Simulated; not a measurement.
H3ClO: convergence with smearing width

Input of the first run (smearing width 0.3 eV); the others differ in this setting and in those tied to it:

input.yaml

```yaml
crystal:
  lattice:
    - [2.3909349227, 1.3804069212, 3.4831942369]
    - [-2.3909349227, 1.3804069212, 3.4831942369]
    - [0.0, -2.7608138425, 3.4831942369]
  atoms:
    - { symbol: Cl, position: [0.015606, 0.023427, 0.008823] }
    - { symbol: O, position: [0.453673, 0.431094, 0.45259] }
    - { symbol: H, position: [0.307464, 0.296449, 0.63986] }
    - { symbol: H, position: [0.30389, 0.650226, 0.297778] }
    - { symbol: H, position: [0.650182, 0.300772, 0.304651] }
hamiltonian:
  xc: pbesol
  pseudopotentials: { kind: paw }
kpoints:
  mp_grid: { grid: [5, 5, 5] }
scf:
  occupations: { method: gaussian, width: 0.3 }
output:
  forces: true
  stress: true
  eigenvalues: true
```

Potentials or basis: built-in PAW.

Launch:

```console
$ dft run input.yaml --threads 2 --pin off --max-ram 5632MiB --backend cpu --events-out ev --progress --plain --runs-dir out
```

The cell isn't the ideal one: atoms moved at random, drawn with an rms of 0.05 Å.

The cell comes from a database or a generator and needn't be the stable form of this composition.

Hardware: 2 threads of Arm Neoverse V1, on a shared host.

```
smearing width  energy less the tightest run, at zero smearing (meV/atom)  SCF cycles  CPU time (s)  peak memory (GiB)
        0.3 eV                                                       0.00           6           5.9               0.35
        0.2 eV                                                       0.00           6             6               0.35
       0.15 eV                                                       0.00           6           6.1               0.35
        0.1 eV                                                       0.00           6           5.6               0.35
       0.05 eV                                                       0.00           6           5.7               0.35
      0.025 eV                                                       0.00           6           5.9               0.35
       0.01 eV                                                       0.00           6           5.8               0.35
      0.005 eV                                                       0.00           6           5.9               0.35
```

Against the tightest run, the energy stays within 1 meV/atom from 0.3 eV on. The tightest run that finished is the yardstick and may itself not be fully converged.

Caveat, for the tightest run too: odd divisions of the mesh miss points on the zone boundary, where band edges often lie, so the gap on the mesh can be too wide.
